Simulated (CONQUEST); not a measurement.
A run of CONQUEST 1.3 is set up as follows.

Conquest_input

```
IO.Title MnPd
IO.Coordinates coords.dat
IO.FractionalAtomicCoords T
IO.Iprint 2
IO.Iprint_init 1
General.NumberOfSpecies 2
General.PseudopotentialType hamann
AtomMove.TypeOfRun static
AtomMove.FullStress T
Grid.GridCutoff 150
DM.SolutionMethod diagon
Diag.MPMesh T
Diag.GammaCentred T
Diag.MPMeshX 9
Diag.MPMeshY 9
Diag.MPMeshZ 9
Diag.kT 0.00183747
minE.SCTolerance 1e-6
SC.MaxIters 100
IO.AtomChargeOutput T
Spin.SpinPolarised T
Spin.FixSpin F
SC.LinearMixingFactor 0.3
SC.MaxPulay 8
%block ChemicalSpeciesLabel
1 106.420 Pd
2 54.940 Mn
%endblock
%block Pd
Atom.SpinNeUp 9.0000
Atom.SpinNeDn 9.0000
%endblock
%block Mn
Atom.SpinNeUp 9.5000
Atom.SpinNeDn 5.5000
%endblock
```

Contents of coords.dat:

```
    5.8772846145     0.0000000000     0.0000000000
    0.0000000000     5.8772846145     0.0000000000
    0.0000000000     0.0000000000     5.8772846145
2
  0.4901660000   0.4976120000   0.4953680000 1 T T T
  0.0098110000   0.9764430000   0.9845130000 2 T T T
```

Potentials or basis: PseudoDojo NC PBE, DZP, grid cutoff 150 Ha.

The run is started by

```bash
$ OMP_NUM_THREADS=1 Conquest
```

Q: What does it give for the band gap on the k mesh?

A: None (metal or under the smearing width).

Q: What does it give for the site moments?

A: Pd +0.08; Mn +4.33 μB.

Stress tensor (GPa, compression positive):
```
 3.30 -0.38 -0.17
-0.38  3.30  0.29
-0.17  0.29  3.46
```

Caveat: moments can come out somewhat high in this basis; the basis of atomic orbitals isn't converged, which shifts pressures, moduli and gaps.

Run time: the PBE single point behind this took 3.2 min of wall time on one thread of Intel Xeon Platinum 8581C (Emerald Rapids). The host was shared with other jobs, which can slow a run.
